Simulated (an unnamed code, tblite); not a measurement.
## A script for Nb2O5 (GFN2-xTB)

These are simulated results from tblite 0.8.0, not measurements. The cell began as a database structure and was relaxed with r2SCAN in plane waves (unnamed code). All runs are without spin polarisation.

The symmetry is C2/m (No. 12, monoclinic); a = 12.895 Å, b = 3.824 Å, c = 3.983 Å, β = 90.7° in the conventional setting, 14.03 Å³ an atom. Nb has 6 O at 1.77–2.21 Å; O has 2 Nb at 1.77–2.21 Å; O has 2 Nb at 1.90 Å; O has 3 Nb at 1.99–2.20 Å.

tblite solves periodic systems at the zone centre alone, so the script builds a cluster of 1×3×3 conventional cells (126 atoms), which folds in a coarse mesh of k points.

run.py reads:

```python
import json
from ase import Atoms
from ase.build import make_supercell
from ase.units import Bohr, GPa, Hartree
from tblite.interface import Calculator

atoms = Atoms(['Nb', 'Nb', 'O', 'O', 'O', 'O', 'O'],
              cell=[[6.44729696, -1.91192697, 0.00766652], [6.44729696, 1.91192697, 0.00766652], [-0.05357196, 0.0, 3.98225648]],
              scaled_positions=[[0.853649336, 0.853649336, 0.933485671], [0.146350664, 0.146350664, 0.066514329], [0.851222692, 0.851222692, 0.487936111], [0.148777308, 0.148777308, 0.512063889], [0.0, 0.0, 0.0], [0.684788119, 0.684788119, 0.003992945], [0.315211881, 0.315211881, 0.996007055]],
              pbc=True)
cluster = make_supercell(atoms, [[1, 1, 0], [-3, 3, 0], [0, 0, 3]])
calc = Calculator('GFN2-xTB', cluster.numbers, cluster.positions / Bohr, lattice=cluster.cell[:] / Bohr, periodic=cluster.pbc)
calc.set('temperature', 0.02 / Hartree)
calc.set('max-iter', 150)
res = calc.singlepoint()
levels = res.get('orbital-energies') * Hartree
nv = round(res.get('orbital-occupations').sum() / 2)
cells = len(cluster) // len(atoms)
out = {'energy_per_cell': res.get('energy') * Hartree / cells, 'homo': levels[nv - 1], 'lumo': levels[nv],
       'stress': (-res.get('virial') * Hartree / cluster.get_volume() / GPa).tolist(), 'charges': res.get('charges')[:len(atoms)].tolist(), 'electrons': 2 * nv / cells}
json.dump(out, open('results.json', 'w'))
for key, value in out.items():
    print(key, value)
```

Command: `python run.py`.

The log:

```
------------------------------------------------------------
  cycle        total energy    energy error   density error
------------------------------------------------------------
      1     -347.9225603504  -3.4880109E+02   7.6429613E-01
      2      26.06940988422   3.7399197E+02   1.6732541E+00
      3     -420.9143115399  -4.4698372E+02   6.1240633E-01
      4     -415.2299065690   5.6844050E+00   4.3698980E-01
      5     -423.9386413143  -8.7087347E+00   4.2550058E-01
      6     -425.9313129472  -1.9926716E+00   2.7042453E-01
      7     -429.0028086178  -3.0714957E+00   2.2613768E-01
      8     -435.0295348071  -6.0267262E+00   1.9048056E-01
      9     -435.3384977081  -3.0896290E-01   1.4141717E-01
     10     -435.6140314170  -2.7553371E-01   9.5814955E-02
     11     -435.6593617645  -4.5330348E-02   9.1258346E-02
     12     -435.5447316663   1.1463010E-01   5.3315224E-02
     13     -435.6598174379  -1.1508577E-01   3.8206469E-02
     14     -435.7239919049  -6.4174467E-02   3.1742655E-02
     15     -435.7666646538  -4.2672749E-02   2.2517025E-02
     16     -435.7738444164  -7.1797627E-03   1.8916279E-02
     17     -435.7783625269  -4.5181105E-03   1.6972584E-02
     18     -435.7783220050   4.0521892E-05   1.6985149E-02
     19     -435.7797311828  -1.4091778E-03   1.4729098E-02
     20     -435.7845208078  -4.7896250E-03   1.1308618E-02
     21     -435.7882237689  -3.7029612E-03   8.8888796E-03
     22     -435.7884757072  -2.5193826E-04   5.8075068E-03
     23     -435.7878964904   5.7921682E-04   6.0744260E-03
     24     -435.7886112116  -7.1472119E-04   5.1746818E-03
     25     -435.7894454989  -8.3428730E-04   3.9384436E-03
     26     -435.7888377014   6.0779745E-04   4.6759651E-03
     27     -435.7889720227  -1.3432123E-04   4.8869186E-03
     28     -435.7898537263  -8.8170364E-04   3.1850424E-03
     29     -435.7901146518  -2.6092549E-04   2.6727254E-03
     30     -435.7903951536  -2.8050179E-04   2.0789623E-03
     31     -435.7903331227   6.2030884E-05   2.3203396E-03
     32     -435.7904509284  -1.1780574E-04   1.8843995E-03
     33     -435.7905382253  -8.7296872E-05   1.6495407E-03
     34     -435.7906239189  -8.5693570E-05   1.3969401E-03
     35     -435.7906450370  -2.1118111E-05   1.3258082E-03
     36     -435.7906356983   9.3387290E-06   1.3610352E-03
     37     -435.7906499761  -1.4277871E-05   1.3704960E-03
     38     -435.7907315681  -8.1591937E-05   9.8859123E-04
     39     -435.7907706080  -3.9039962E-05   8.1780881E-04
     40     -435.7907775639  -6.9558850E-06   7.5376607E-04
     41     -435.7908023143  -2.4750417E-05   5.3227132E-04
     42     -435.7907940380   8.2763489E-06   6.4334619E-04
     43     -435.7908102852  -1.6247179E-05   2.8792860E-04
     44     -435.7908102450   4.0147995E-08   2.6710888E-04
     45     -435.7908097654   4.7960418E-07   2.7955783E-04
     46     -435.7908057002   4.0652346E-06   3.8020220E-04
     47     -435.7908043252   1.3750241E-06   3.1996833E-04
     48     -435.7908043946  -6.9495059E-08   3.0366483E-04
     49     -435.7908044757  -8.1089297E-08   3.0228963E-04
     50     -435.7908022032   2.2725428E-06   3.3760068E-04
     51     -435.7908024752  -2.7200520E-07   3.0011959E-04
     52     -435.7908045247  -2.0494707E-06   2.7841963E-04
     53     -435.7908051249  -6.0026707E-07   2.6430260E-04
     54     -435.7908033501   1.7748227E-06   2.9154829E-04
     55     -435.7908029722   3.7791744E-07   2.9976167E-04
     56     -435.7908047341  -1.7618561E-06   2.7203649E-04
     57     -435.7908048692  -1.3516240E-07   2.6946979E-04
     58     -435.7908036108   1.2583998E-06   2.9204008E-04
     59     -435.7908071800  -3.5691475E-06   2.2260323E-04
     60     -435.7908095474  -2.3674029E-06   1.6624384E-04
     61     -435.7908094932   5.4147563E-08   1.6884149E-04
     62     -435.7908096621  -1.6890817E-07   1.5760419E-04
     63     -435.7908117500  -2.0878832E-06   9.6602304E-05
     64     -435.7908121122  -3.6214487E-07   5.4354823E-05
     65     -435.7908121536  -4.1445162E-08   4.7098228E-05
     66     -435.7908121422   1.1431382E-08   4.9993651E-05
     67     -435.7908121394   2.7554847E-09   5.3310595E-05
     68     -435.7908121778  -3.8358394E-08   4.5523369E-05
     69     -435.7908122211  -4.3321393E-08   3.5106936E-05
     70     -435.7908122571  -3.5961534E-08   2.1988969E-05
     71     -435.7908122541   2.9650664E-09   2.3212243E-05
     72     -435.7908122447   9.3962171E-09   2.8435596E-05
     73     -435.7908122447  -9.3791641E-12   2.6024561E-05
     74     -435.7908122471  -2.3673579E-09   2.4947332E-05
     75     -435.7908122409   6.1784249E-09   2.6176303E-05
     76     -435.7908122420  -1.0949748E-09   2.7565242E-05
     77     -435.7908122446  -2.6100793E-09   2.5900123E-05
     78     -435.7908122361   8.4586986E-09   2.9137999E-05
     79     -435.7908122281   8.0563041E-09   2.6278136E-05
     80     -435.7908122368  -8.6684508E-09   2.4945010E-05
     81     -435.7908122470  -1.0249664E-08   2.1179264E-05
     82     -435.7908122490  -2.0103244E-09   2.1333091E-05
     83     -435.7908122449   4.0938062E-09   2.2698301E-05
     84     -435.7908122515  -6.6143571E-09   2.0809569E-05
     85     -435.7908122582  -6.6863777E-09   2.0637980E-05
     86     -435.7908122578   4.6060222E-10   2.0787082E-05
     87     -435.7908122571   6.7296924E-10   2.2613511E-05
     88     -435.7908122579  -8.1979579E-10   2.2441372E-05
     89     -435.7908122556   2.3007942E-09   2.4367227E-05
     90     -435.7908122565  -8.8613206E-10   2.5146639E-05
     91     -435.7908122536   2.9259013E-09   2.6706921E-05
     92     -435.7908122541  -4.9789151E-10   2.9655513E-05
     93     -435.7908122537   3.8437520E-10   2.9363484E-05
     94     -435.7908122568  -3.0832439E-09   2.4235842E-05
     95     -435.7908122587  -1.9018103E-09   1.8940366E-05
------------------------------------------------------------

energy_per_cell -658.8040010135009
homo -13.623390882544014
lumo -11.83034588318775
stress [[7.1673934106715524, 8.88825616761309e-08, -1.8438142187301354], [8.88825615872915e-08, 12.300167360773372, -8.460780930268192e-08], [-1.8438142187301347, -8.460780943776531e-08, 11.446472405522687]]
charges [0.6793386538900874, 0.6793257638980914, -0.27562364185362287, -0.27562515069498517, -0.200262491761396, -0.3035840534891141, -0.3035857744781789]
electrons 40.0
```

The cycle table is in hartree for the whole cluster, and the lines after it are in eV (the energy for one cell). The printed stress is in GPa and positive in compression, and the pressure is its mean diagonal.

GFN2-xTB gives a gap of 1.79 eV. On the same cell, plane-wave PBE (unnamed code, 8×8×6 k points and the special points) gives a gap of 2.33 eV and r2SCAN a gap of 2.73 eV; on shared hosts these took about 29 and 61 core-seconds on the 7-atom cell. Semilocal gaps usually lie below measured ones. xTB was fitted to molecules, so gaps, charges and pressures of solids can be far off, and the gap also depends on the size of the cluster.

The same script was run on cells scaled at fixed shape and fractional coordinates:

```tsv
volume (Å³/atom)	energy (meV/atom)	pressure (GPa, positive in compression)	gap (eV)
12.34	141.0	16.30	1.77
13.18	62.6	13.50	1.78
14.03	0.0	10.30	1.79
14.87	-45.2	6.84	1.79
15.71	-71.8	3.29	1.77
```

The minimum lies beyond the largest of these volumes.

xTB was fitted mostly to molecules, and a small cluster samples few k points, so gaps, pressures and kinks along a curve can be far from a solid's.

The runs are scalar-relativistic, without spin-orbit coupling.
